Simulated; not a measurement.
Level of theory: DFT PBE, scalar-relativistic, plane waves, PAW. Settings: cutoff 420 eV, Γ-centred meshes spaced at most about 0.3 Å⁻¹, and about 0.25 Å⁻¹ or finer for metals (2π included), Gaussian smearing. Collinear spin in cells that started with moments and kept them past the coarse steps, no spin elsewhere.

All energies are static (0 K, no zero-point motion).

Compare these two cells of GaFe3, each relaxed at this level.

A. (site moments Fe 2.4 (×3) μB)

Space group P6/mmm (No. 191). a = 4.879 Å, b = 4.879 Å, c = 2.486 Å, α = 90.00°, β = 90.00°, γ = 120.00°
```csv
atom,site,symmetry,x,y,z
Ga,1b,6/mmm,0.0000,0.0000,0.5000
Fe,3f,mmm,0.5000,0.0000,0.0000
```

B. (site moments Fe 2.4, 2.0 (×2) μB)

Space group Fm-3m (No. 225). a = 5.758 Å, b = 5.758 Å, c = 5.758 Å, α = 90.00°, β = 90.00°, γ = 90.00°
| atom | site | symmetry | x | y | z |
| --- | --- | --- | --- | --- | --- |
| Ga | 4a | m-3m | 0.0000 | 0.0000 | 0.0000 |
| Fe | 4b | m-3m | 0.5000 | 0.0000 | 0.0000 |
| Fe | 8c | -43m | 0.2500 | 0.2500 | 0.7500 |

Question: Which would you expect to be lower, and how large is the difference?

Answer: B is lower, by 227 meV/atom. A has space group P6/mmm (No. 191), 12.8 Å³/atom and no gap on its mesh; B has the BiF3 (D0_3) type, space group Fm-3m (No. 225), 11.9 Å³/atom and no gap. Counting all near atoms (those within 1.25 times the shortest distance at each site; a plus sign parts nearer from farther groups), A has Ga 2+12, Fe 6+4 and B has Ga 8+6, Fe 8+6. The denser one is the lower, and pressure would at first widen the difference. In A, Ga is surrounded by 2 Ga at 2.49 Å and 12 Fe at 2.74 Å; around Fe lie 6 Fe at 2.44–2.49 Å and 4 Ga at 2.74 Å. In B, around Ga lie 8 Fe at 2.49 Å and 6 Fe at 2.88 Å; Fe on a site of symmetry m-3m has 8 Fe at 2.49 Å and 6 Ga at 2.88 Å; around Fe on a site of symmetry -43m lie 4 Ga at 2.49 Å, 4 Fe at 2.49 Å and 6 Fe at 2.88 Å. Origin: A was invented; B is a Materials Project cell, relaxed. A third cell relaxed alike, in Pm-3m (a cell as deposited in COD), lies 39 meV/atom below the lower of the two.

Another magnetic order may lie lower. Cells relaxed within their symmetry can be saddle points.

Time and hardware: 3 of the runs behind this (PBE cell relaxation; inputs of 4 atoms) took 57 s to 3.9 min of wall time each, on one thread of Arm Neoverse V2. Launch command: `dft run input.yaml --threads 1 --pin off --max-ram 2560MiB --backend cpu --events-out ev --progress --plain --runs-dir out`. The hosts were shared with other jobs. The program was a development build.
